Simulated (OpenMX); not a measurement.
The system is AlSn.

```
CELL_PARAMETERS angstrom
4.19811 0.00000 0.00000
-2.09905 3.63567 0.00000
0.00000 0.00000 3.30685
ATOMIC_POSITIONS crystal
Sn 0.33146 0.66059 0.49587
Al 0.00564 0.00428 0.99455
```

The cell comes from a database or a generator and needn't be the stable form of this composition.

The cell isn't the ideal one: atoms moved at random, drawn with an rms of 0.05 Å.

Base run:

* Program: OpenMX 3.8.5
* Functional: PBE
* Potentials or basis: OpenMX 2013 PBE set, Sn7.0-s3p2d2f1, Al7.0-s3p2d2, grid cutoff 500 Ry
* k mesh: 7 × 7 × 9
* Occupations: fermi-dirac, width 0.05 eV
* Spin: no spin polarisation

Its results: band gap on the k mesh none (metal or under the smearing width); pressure -2.1 GPa; largest force 0.123 eV/Å.

Task: The run is repeated on the same cell with these changes: potentials or basis from OpenMX 2013 PBE set, Sn7.0-s3p2d2f1, Al7.0-s3p2d2, grid cutoff 500 Ry to OpenMX 2013 PBE set, Sn7.0-s3p2d2, Al7.0-s2p2d1, grid cutoff 500 Ry; k mesh from 7 × 7 × 9 to 11 × 11 × 11. What comes out?

Result: Band gap on the k mesh none (metal or under the smearing width); pressure 0.3 GPa; largest force 0.162 eV/Å.

Caveats: the basis of atomic orbitals isn't converged, which shifts pressures, moduli and gaps.

Of two timed runs behind this (PBE single point; inputs of 2 atoms), the shorter took 75 s of wall time and the longer 1.8 min, on one thread of Arm Neoverse V1. Launch command: `openmx AlSn.dat -nt 1 > AlSn.std`. The hosts were shared with other jobs, which can slow a run.
